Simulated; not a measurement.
## ZrO₂: strain energy, fitted

ZrO₂, Fm-3m, a = 5.089 Å. This isn't the usual stable structure of the compound. The program: r2SCAN, PAW, 500 eV, Γ-centred 6×6×6 mesh on 6 atoms, Gaussian smearing 0.02 eV; no spin polarisation. Series: shear of c along a, cell held, atoms relaxed; x is the strain in per cent (engineering shear). The axes a, b, c are those of the computed cell (3.599, 3.599, 5.089 Å), along [1 1 0], [-1 1 0], [0 0 1] of the cell named above. y is the free energy over the unstrained cell, V0 = 10.984 Å³/atom. Symmetry makes y even in x.

| x (%) | y (meV/atom) |
| --- | --- |
| 0.0 | 0.00 |
| 1.5 | 0.55 |
| 3.0 | 2.17 |
| 4.5 | 4.88 |
| 6.0 | 8.67 |
| 9.0 | ? |

Task: Fit y = c2 x² + c4 x⁴ to the other rows, turn c2 into a modulus, and predict the missing energy.

Result: Least squares on the rows shown. y = 0.24132 x² − 1.3878×10⁻⁵ x⁴. In eV per unit strain² c2 is 2.413; this is the shear stiffness (E = ½ C V0 γ²): 2 × 2.413 × 160.2 / (10.984) = 70 GPa. At x = 9.0 the fit asked for gives 19.46 meV/atom. The run gave 19.51 meV/atom, so the fit is 0.05 meV/atom too low, a small miss on the scale of the series. The form still works here, 50 % of the fitted range beyond its end.

Time and hardware: 12 of the runs behind this (inputs of 6 atoms) took 13 s to 2 min of wall time each (median 82 s), on one thread of Arm Neoverse V1 or Intel Xeon at 2.5 GHz (Skylake/Cascade Lake). The hosts were shared, so the times are rough. The program was a development build.
